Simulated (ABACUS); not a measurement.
# Te2Pt (Moncheite) (P-3m1) in ABACUS: a series of runs, part 2 of 2

ABACUS 3.10.1. The steps go on from the part before.

## 4. Single point, PBE

INPUT reads:

```
INPUT_PARAMETERS
suffix              Te2Pt
calculation         scf
basis_type          pw
pseudo_dir          ./
symmetry            1
dft_functional      pbe
ecutwfc             84
pseudo_rcut         7
nspin               1
nbands              30
ks_solver           dav
smearing_method     fd
smearing_sigma      0.00367493
scf_thr             1e-08
scf_nmax            100
mixing_type         broyden
mixing_beta         0.7
cal_force           1
cal_stress          1
kpar                4
```

STRU reads:

```
ATOMIC_SPECIES
Pt 195.0840 Pt.upf
Te 127.6000 Te.upf

LATTICE_CONSTANT
1.8897261246

LATTICE_VECTORS
4.0100000000 0.0000000000 0.0000000000
-2.0050000000 3.4727618692 0.0000000000
0.0000000000 0.0000000000 5.2010000000

ATOMIC_POSITIONS
Direct

Pt
0.0
1
0.0000000000 0.0000000000 0.0000000000 1 1 1

Te
0.0
2
0.6666666667 0.3333333333 0.7500000000 1 1 1
0.3333333333 0.6666666667 0.2500000000 1 1 1
```

KPT reads:

```
K_POINTS
0
Gamma
6 6 4 0 0 0
```

Potentials or basis: PseudoDojo NC SR 0.4.1 PBE standard, plane waves.

Command:

```sh
OMP_NUM_THREADS=1 mpirun -np 4 abacus > log
```

running log:

```text
ABACUS v3.10.1

               Atomic-orbital Based Ab-initio Computation at UStc

 ------------------------------------------------------------------------------------

 READING GENERAL INFORMATION
                           global_out_dir = OUT.Te2Pt/
                           global_in_card = INPUT
                               pseudo_dir = ./
                              orbital_dir =
                                    DSIZE = 4
                                    GSIZE = 1

 READING UNITCELL INFORMATION
                                    ntype = 2
                  lattice constant (Bohr) = 1.88973
              lattice constant (Angstrom) = 1

 READING ATOM TYPE 1
                               atom label = Pt
                      L=0, number of zeta = 1
                      L=1, number of zeta = 1
                      L=2, number of zeta = 1
             number of atom for this type = 1

 READING ATOM TYPE 2
                               atom label = Te
                      L=0, number of zeta = 1
                      L=1, number of zeta = 1
                      L=2, number of zeta = 1
             number of atom for this type = 2

                        TOTAL ATOM NUMBER = 3
DIRECT COORDINATES
    atom                   x                   y                   z     mag                  vx                  vy                  vz
[... 337 lines left out ...]
 E_KohnSham     -680.6896108135      -9261.2572764657
 E_KS(sigma->0) -680.6893466985      -9261.2536829973
 E_Harris       -680.6898912426      -9261.2610919002
 E_band         -49.6373422993       -675.3506888465
 E_one_elec     -283.0837632818      -3851.5521919158
 E_Hartree      164.0340246769       2231.7974014780
 E_xc           -146.3005990094      -1990.5217673415
 E_Ewald        -415.3387449692      -5650.9735317497
 E_entropy(-TS) -0.0005282299        -0.0071869368
 E_descf        0.0000000000         0.0000000000
 E_exx          0.0000000000         0.0000000000
 E_Fermi        1.0626267768         14.4577790112
----------------------------------------------------------

 charge density convergence is achieved
 final etot is -9261.2572765 eV
 EFERMI = 14.457779011 eV

 STATE ENERGY(eV) AND OCCUPATIONS    NSPIN == 1
 1/6 kpoint (Cartesian) = 0.0000 0.0000 0.0000 (6353 pws)
       1       -85.0627      0.0138889
       2       -39.2701      0.0138889
       3       -39.2701      0.0138889
       4       -39.1455      0.0138889
       5       -23.2571      0.0138889
       6       -23.2571      0.0138889
[... 182 lines left out ...]
      29        19.6507    1.30950e-46
      30        21.4347    4.18192e-62

------------------------------------------------------------------------------------------
 TOTAL-FORCE (eV/Angstrom)
------------------------------------------------------------------------------------------
                       Pt1         0.0000000000         0.0000000000         0.0000000000
                       Te1         0.0000000000         0.0000000000        -1.0963661274
                       Te2         0.0000000000         0.0000000000         1.0963661274
------------------------------------------------------------------------------------------

----------------------------------------------------------------
 TOTAL-STRESS (KBAR)
----------------------------------------------------------------
        95.7477275572        -0.0000000000         0.0000000000
         0.0000000000        95.7477275559         0.0000000000
         0.0000000000        -0.0000000000        79.8576014020
----------------------------------------------------------------
 TOTAL-PRESSURE: 90.451019 KBAR

 --------------------------------------------
 !FINAL_ETOT_IS -9261.2572764657288644 eV
 --------------------------------------------
```

stdout:

```text
ABACUS v3.10.1

               Atomic-orbital Based Ab-initio Computation at UStc

%%%%%%%%%%%%%%%%%%%%%%%%%%%%%%%%%%%%%%%%%%%%%%%%%%%%%%%%%%%%%%%%%%%%%%%%%%%%%%%%%%%%%%%%%%%%%%%%%%%%%%%%%
 Warning: the number of valence electrons in pseudopotential > 10 for Pt: [Xe] 4f14 5d9 6s1
[... 34 lines left out ...]
 TOTAL-STRESS (KBAR)
----------------------------------------------------------------
        95.7477275572        -0.0000000000         0.0000000000
         0.0000000000        95.7477275559         0.0000000000
         0.0000000000        -0.0000000000        79.8576014020
----------------------------------------------------------------
 TOTAL-PRESSURE: 90.451019 KBAR
```

Results:

| Quantity | Value |
| --- | --- |
| Free energy | -9261.2573 eV |
| Pressure | 9.0 GPa |
| Largest force | 1.096 eV/Å |
| Band gap on the k mesh | none (metal or under the smearing width) |

Forces in eV/Å, atoms in the order of the input:
```
Pt   0.000  0.000  0.000
Te   0.000  0.000 -1.096
Te   0.000  0.000  1.096
```

Caveat: forces of over 1 eV/Å show positions far from the minimum, so gaps and moduli don't describe the material at rest.

## 5. Single point, PBE

INPUT is that of step 4.

Changes to STRU since step 4:

```diff
@@ -1,4 +1,4 @@
 ATOMIC_SPECIES
-Pt 195.0840 Pt.upf
-Te 127.6000 Te.upf
+Pt 195.0840 Pt_ONCV_PBE-1.2.upf
+Te 127.6000 Te_ONCV_PBE-1.2.upf
```

KPT is that of step 4.

Potentials or basis: SG15 ONCV 1.2 PBE, plane waves.

Command:

```sh
OMP_NUM_THREADS=1 mpirun -np 4 abacus > log
```

The run converged. Its results:

```yaml
Free_energy: -8057.9925 eV
Pressure: 9.2 GPa
Largest_force: 1.118 eV/Å
Band_gap_on_the_k_mesh: none (metal or under the smearing width)
```

Forces on the atoms (eV/Å):
```
Pt   0.000  0.000  0.000
Te   0.000  0.000 -1.118
Te   0.000  0.000  1.118
```

Stress tensor (GPa, compression positive):
```
9.77 0.00 0.00
0.00 9.77 0.00
0.00 0.00 8.11
```

Levels at points of the mesh, in eV from the Fermi level:
| k point | band 22 | band 23 | band 24 | band 25 | band 26 | band 27 | band 28 | band 29 |
| --- | --- | --- | --- | --- | --- | --- | --- | --- |
| (0.00, 0.00, 0.00) | -2.79 | -0.64 | -0.64 | 1.13 | 1.13 | 1.32 | 2.67 | 4.35 |
| (0.50, 0.50, 0.00) | -3.73 | -3.62 | -3.54 | -2.96 | 0.20 | 2.58 | 3.67 | 5.28 |
| (0.00, 0.00, 0.50) | -2.37 | -1.40 | -1.21 | -1.21 | 2.25 | 2.25 | 4.02 | 4.96 |
| (0.50, 0.50, 0.50) | -3.70 | -3.42 | -2.74 | -0.84 | 0.59 | 1.36 | 4.26 | 4.27 |

Caveat: forces of over 1 eV/Å show positions far from the minimum, so gaps and moduli don't describe the material at rest. The run has no spin-orbit coupling, so splittings on Pt, Te are missing.

## 6. Single point, PBE

Changes to INPUT since step 5:

```diff
@@ -20,2 +20,4 @@
 cal_stress          1
-kpar                4
+out_chg             1
+out_pot             2
+out_elf             1
```

Changes to STRU since step 5:

```diff
@@ -1,4 +1,4 @@
 ATOMIC_SPECIES
-Pt 195.0840 Pt_ONCV_PBE-1.2.upf
-Te 127.6000 Te_ONCV_PBE-1.2.upf
+Pt 195.0840 78_Pt_18_2.2_2.4_pbe_n_v1.0.upf
+Te 127.6000 52_Te_16_2.3_2.3_pbe_n_v1.0.upf
```

KPT is that of step 5.

Potentials or basis: SPMS ONCV 1.0 PBE, plane waves.

Command:

```sh
OMP_NUM_THREADS=1 mpirun -np 4 abacus > log
```

running log:

```text
ABACUS v3.10.1

               Atomic-orbital Based Ab-initio Computation at UStc

 ------------------------------------------------------------------------------------

 READING GENERAL INFORMATION
                           global_out_dir = OUT.Te2Pt/
                           global_in_card = INPUT
                               pseudo_dir = ./
                              orbital_dir =
                                    DSIZE = 4
                                    GSIZE = 1

 READING UNITCELL INFORMATION
                                    ntype = 2
                  lattice constant (Bohr) = 1.88973
              lattice constant (Angstrom) = 1

 READING ATOM TYPE 1
                               atom label = Pt
                      L=0, number of zeta = 1
                      L=1, number of zeta = 1
                      L=2, number of zeta = 1
             number of atom for this type = 1

 READING ATOM TYPE 2
                               atom label = Te
                      L=0, number of zeta = 1
                      L=1, number of zeta = 1
                      L=2, number of zeta = 1
             number of atom for this type = 2

                        TOTAL ATOM NUMBER = 3
DIRECT COORDINATES
    atom                   x                   y                   z     mag                  vx                  vy                  vz
taud_Pt1            0.0000000000        0.0000000000        0.0000000000  0.0000        0.0000000000        0.0000000000        0.0000000000
taud_Te1            0.6666666667        0.3333333333        0.7500000000  0.0000        0.0000000000        0.0000000000        0.0000000000
taud_Te2            0.3333333333        0.6666666667        0.2500000000  0.0000        0.0000000000        0.0000000000        0.0000000000

                          Volume (Bohr^3) = 488.768
                             Volume (A^3) = 72.4279

 Lattice vectors: (Cartesian coordinate: in unit of a_0)
                +4.01                  +0                  +0
               -2.005            +3.47276                  +0
                   +0                  +0              +5.201
 Reciprocal vectors: (Cartesian coordinate: in unit of 2 pi/a_0)
            +0.249377           +0.143978                  -0
                   -0           +0.287955                  -0
                   +0                  -0           +0.192271
 The esolver type has been set to : ksdft_pw

                PAO radial cut off (Bohr) = 7

 Read in pseudopotential file is 78_Pt_18_2.2_2.4_pbe_n_v1.0.upf
                     pseudopotential type = NC
          exchange-correlation functional = PBE
                 nonlocal core correction = 1
                        valence electrons = 18
                                     lmax = 3
                           number of zeta = 4
                     number of projectors = 8
                           L of projector = 0
                           L of projector = 0
                           L of projector = 1
                           L of projector = 1
                           L of projector = 2
                           L of projector = 2
                           L of projector = 3
                           L of projector = 3
                PAO radial cut off (Bohr) = 7

 Read in pseudopotential file is 52_Te_16_2.3_2.3_pbe_n_v1.0.upf
                     pseudopotential type = NC
          exchange-correlation functional = PBE
                 nonlocal core correction = 1
                        valence electrons = 16
                                     lmax = 2
                           number of zeta = 3
                     number of projectors = 6
                           L of projector = 0
                           L of projector = 0
                           L of projector = 1
                           L of projector = 1
                           L of projector = 2
                           L of projector = 2
     initial pseudo atomic orbital number = 28

 SETUP THE ELECTRONS NUMBER
            electron number of element Pt = 18
[... 140 lines left out ...]
       minimum distributed K point number = 24
[... stars of the k points ...]

[... K-POINTS CARTESIAN COORDINATES: 24 rows ...]

[... K-POINTS DIRECT COORDINATES: 24 rows ...]

 SETUP PLANE WAVES FOR WAVE FUNCTIONS
     energy cutoff for wavefunc (unit:Ry) = 84
              fft grid for wave functions = [ 45, 45, 60 ]
                    number of plane waves = 8347
                         number of sticks = 397

 PARALLEL PW FOR WAVE FUNCTIONS
     PROC   COLUMNS(POT)             PW
        1             99           2087
        2             99           2087
        3            100           2088
        4             99           2085
 --------------- sum -------------------
        4            397           8347

 SETUP NONLOCAL PSEUDOPOTENTIALS IN PLANE WAVE BASIS
 Pt non-local projectors:
 projector 1 L=0
 projector 2 L=0
 projector 3 L=1
 projector 4 L=1
 projector 5 L=2
 projector 6 L=2
 projector 7 L=3
 projector 8 L=3
 Te non-local projectors:
 projector 1 L=0
 projector 2 L=0
 projector 3 L=1
 projector 4 L=1
 projector 5 L=2
 projector 6 L=2
      TOTAL NUMBER OF NONLOCAL PROJECTORS = 68

 Init Non-Local PseudoPotential table :
 Init Non-Local-Pseudopotential done.

                                     npwx = 1604

 Make real space PAO into reciprocal space.
       max mesh points in Pseudopotential = 701
     dq(describe PAO in reciprocal space) = 0.01
                                    max q = 1104

 number of pseudo atomic orbitals for Pt is 4
WARNING: norm of atomic wavefunction # 3 of atomic type Pt is 0.999882, renormalized
WARNING: norm of atomic wavefunction # 4 of atomic type Pt is 0.99744, renormalized

 number of pseudo atomic orbitals for Te is 3
WARNING: norm of atomic wavefunction # 2 of atomic type Te is 0.999976, renormalized
WARNING: norm of atomic wavefunction # 3 of atomic type Te is 0.998669, renormalized

 -------------------------------------------
 SELF-CONSISTENT
 -------------------------------------------
                                 init_chg = atomic

 PW ALGORITHM --------------- ION=   1  ELEC=   1--------------------------------
 Notice: Threshold on eigenvalues was too large.
 hsover_error=0.5 > DRHO=0.140271
 Origin diag ethr = 0.01
 New diag ethr = 0.000280542

 Density error is 0.138434195597
                          Error Threshold = 0.000280542184125
----------------------------------------------------------
     Energy           Rydberg                 eV
----------------------------------------------------------
 E_KohnSham     -656.3847497276      -8930.5726765994
 E_Harris       -661.0349834059      -8993.8423516555
 E_Fermi        1.1172143420         15.2004809387
----------------------------------------------------------
[... 75 lines left out ...]
 Density error is 1.34538261825e-09
                          Error Threshold = 2.67852800014e-11
----------------------------------------------------------
     Energy           Rydberg                 eV
----------------------------------------------------------
 E_KohnSham     -656.4407667785      -8931.3348276772
 E_KS(sigma->0) -656.4405047865      -8931.3312630923
 E_Harris       -656.4407191719      -8931.3341799562
 E_band         -47.9787387140       -652.7842293632
 E_one_elec     -258.5667079986      -3517.9805418825
 E_Hartree      150.6088811387       2049.1389528906
 E_xc           -133.1436709654      -1811.5125777663
 E_Ewald        -415.3387449691      -5650.9735317492
 E_entropy(-TS) -0.0005239841        -0.0071291698
 E_descf        0.0000000000         0.0000000000
 E_exx          0.0000000000         0.0000000000
 E_Fermi        1.0955396971         14.9055822653
----------------------------------------------------------

 charge density convergence is achieved
 final etot is -8931.3348277 eV
 EFERMI = 14.905582265 eV
The vacuum level is 16.301248273 eV

 STATE ENERGY(eV) AND OCCUPATIONS    NSPIN == 1
 1/24 kpoint (Cartesian) = 0.0000 0.0000 0.0000 (1583 pws)
       1       -84.5220      0.0138889
       2       -38.7951      0.0138889
       3       -38.7951      0.0138889
       4       -38.6707      0.0138889
       5       -22.8168      0.0138889
       6       -22.8168      0.0138889
[... 182 lines left out ...]
      29        20.0992    1.29067e-46
      30        21.8792    4.46404e-62

[... levels at 18 further k points ...]

------------------------------------------------------------------------------------------
 TOTAL-FORCE (eV/Angstrom)
------------------------------------------------------------------------------------------
                       Pt1         0.0000000000         0.0000000000         0.0000000000
                       Te1         0.0000000000         0.0000000000        -1.0845733133
                       Te2         0.0000000000         0.0000000000         1.0845733133
------------------------------------------------------------------------------------------

----------------------------------------------------------------
 TOTAL-STRESS (KBAR)
----------------------------------------------------------------
        94.4649921680         0.0000000000         0.0000000000
         0.0000000000        94.4649921667         0.0000000000
        -0.0000000000        -0.0000000000        78.8581022903
----------------------------------------------------------------
 TOTAL-PRESSURE: 89.262696 KBAR

 --------------------------------------------
 !FINAL_ETOT_IS -8931.3348276772358076 eV
 --------------------------------------------
```

Results:

* Free energy: -8931.3348 eV
* Pressure: 8.9 GPa
* Largest force: 1.085 eV/Å
* Band gap on the k mesh: none (metal or under the smearing width)

Forces in eV/Å, atoms in the order of the input:
```
Pt   0.000  0.000  0.000
Te   0.000  0.000 -1.085
Te   0.000  0.000  1.085
```

Caveat: forces of over 1 eV/Å show positions far from the minimum, so gaps and moduli don't describe the material at rest. Spin-orbit coupling is left out, which matters for the levels of Pt, Te.

## 7. Summary

| potentials or basis | cutoff (eV) | radial cutoff of the potentials (pseudo_rcut) | gap on the mesh (eV) | pressure (GPa) | largest force (eV/Å) |
| --- | --- | --- | --- | --- | --- |
| unnamed-code NC PBE, plane waves | 1143 | 7 bohr | none | 8.7 | 1.04 |
| GBRV ultrasoft 1.5 PBE, plane waves | 544 | 10 bohr | none | 9.6 | 1.25 |
| PseudoDojo NC SR 0.4.1 PBE standard, plane waves | 1143 | 7 bohr | none | 9.0 | 1.10 |
| SG15 ONCV 1.2 PBE, plane waves | 1143 | 7 bohr | none | 9.2 | 1.12 |
| SPMS ONCV 1.0 PBE, plane waves | 1143 | 7 bohr | none | 8.9 | 1.08 |

Alike in all rows: task single point; level PBE; no spin polarisation; cell as given; k mesh 6 × 6 × 4; smearing fermi-dirac 0.05 eV.

Caveats: forces of over 1 eV/Å show positions far from the minimum, so gaps and moduli don't describe the material at rest.

Absolute energies hang on the potentials; compare differences alone.
